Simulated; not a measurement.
Runs of the program on CuPd. The structure is orthorhombic, space group Cmmm (No. 65). Conventional cell: a = 3.035 Å, b = 4.394 Å, c = 4.188 Å, α = 90.00°, β = 90.00°, γ = 90.00°. Pd (site symmetry mmm) is surrounded by 4 Cu at 2.59 Å and 4 Pd at 2.67 Å. Cu (site symmetry mmm) is surrounded by 4 Pd at 2.59 Å and 4 Cu at 2.67 Å. The cell comes from a database or a generator and needn't be the stable form of this composition.

| level | potentials or basis | k mesh | pressure (GPa) |
| --- | --- | --- | --- |
| r2SCAN | all-electron LAPW, scalar-relativistic | 11 × 11 × 7 | -5.4 |
| PBEsol | all-electron LAPW, scalar-relativistic | 8 × 8 × 5 | (a) |
| LDA | all-electron LAPW, scalar-relativistic | 11 × 11 × 7 | (b) |
| PBEsol | all-electron LAPW, scalar-relativistic | 11 × 11 × 7 | -8.5 |
| PBEsol | all-electron LAPW, non-relativistic | 11 × 11 × 7 | -2.0 |

Alike in all rows: task band structure; no spin polarisation; cell as given; cutoff (eV) 297; smearing fermi-dirac 0.05 eV; basis error allowed 0.001 eV/atom.

Fill in the values left out.

(a) -8.4; (b) -13.8.

Caveats: the k mesh is thin for a metal, which can move the energy by tens of meV per atom (some runs); relativity is left out, which matters for the heavier elements (some runs).

Not every run made on this cell is shown here.

Wall times with 2 atoms in the input: LDA band structure, 34 s; r2SCAN band structure, 39 s; PBEsol band structure (3 runs), 34 s to 2.4 min each. They ran on one thread of Intel Xeon Platinum 8488C (Sapphire Rapids) or Intel Xeon at 2.5 GHz (Skylake/Cascade Lake). Each time covers all that its run computed. The hosts were shared with other jobs. The program was a development build.
